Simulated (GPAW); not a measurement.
Runs of GPAW 26.7.0 on HgTe. It takes space group I-4m2 (No. 119, tetragonal). Conventional cell: a = 6.091 Å, b = 6.091 Å, c = 3.119 Å, α = 90.00°, β = 90.00°, γ = 90.00°. Hg (site symmetry -4m2) has 2 Hg at 3.12 Å and 4 Te at 3.14 Å as nearest neighbours. Te (site symmetry -4m2) is surrounded by 2 Te at 3.12 Å and 4 Hg at 3.14 Å. Measurements of this composition are mostly on another form, of space group No. 216.

```tsv
task	level	potentials or basis	cell	k mesh	smearing	optimizer	fmax	max steps	gap on the mesh (eV)	pressure (GPa)	relaxed volume (Å³/atom)
relaxation of cell and atoms	r2SCAN	GPAW PAW data sets (gpaw-data 1.2.1), pw	relaxed	7 × 7 × 7	fermi-dirac 0.05 eV	BFGS	0.05 eV/Å	40	none	0.2	(a)
single point	PBEsol	PAW data sets generated in the run's folder for this functional, pw	as given	10 × 10 × 10	gaussian 0.1 eV	-	-	-	none	-3.4	-
single point	PBEsol	PAW data sets generated in the run's folder for this functional, pw	as given	10 × 10 × 10	fermi-dirac 0.05 eV	-	-	-	none	-3.4	-
relaxation of cell and atoms	PBEsol	PAW data sets generated in the run's folder for this functional, pw	relaxed	7 × 7 × 7	fermi-dirac 0.05 eV	BFGS	0.02 eV/Å	60	none	0.0	26.79
relaxation of cell and atoms	PBEsol+D3(BJ)+ATM	PAW data sets generated in the run's folder for this functional, pw	relaxed	7 × 7 × 7	fermi-dirac 0.05 eV	BFGS	0.02 eV/Å	60	none	0.0	25.69
```

Alike in all rows: no spin polarisation; cutoff (eV) 600.

Problem. Fill in the values left out.

Solution. (a) 28.22.

Caveats: the real-space grid changes only in steps as the cell moves (some runs); the PAW data sets were made with another functional, which shifts forces and pressure a little (some runs); pairwise dispersion overbinds metals, which lowers pressure and volume (some runs).

A k mesh can miss the band edges, and the runs leave out spin-orbit coupling on Hg, Te.

A gap of «none» marks a metal or a gap under the smearing width.

Not every run made on this cell is shown here.

Cost: 5 timed runs behind this (inputs of 2 atoms) took 73 s to 18 min of wall time each (median 4 min), on one thread of various Arm Neoverse and Intel Xeon processors. For example: PBEsol single point (2 runs), 73 s to 1.7 min each; PBEsol cell relaxation, 5.8 min; r2SCAN cell relaxation, 18 min. Each time covers all that its run computed. The hosts were shared with other jobs.
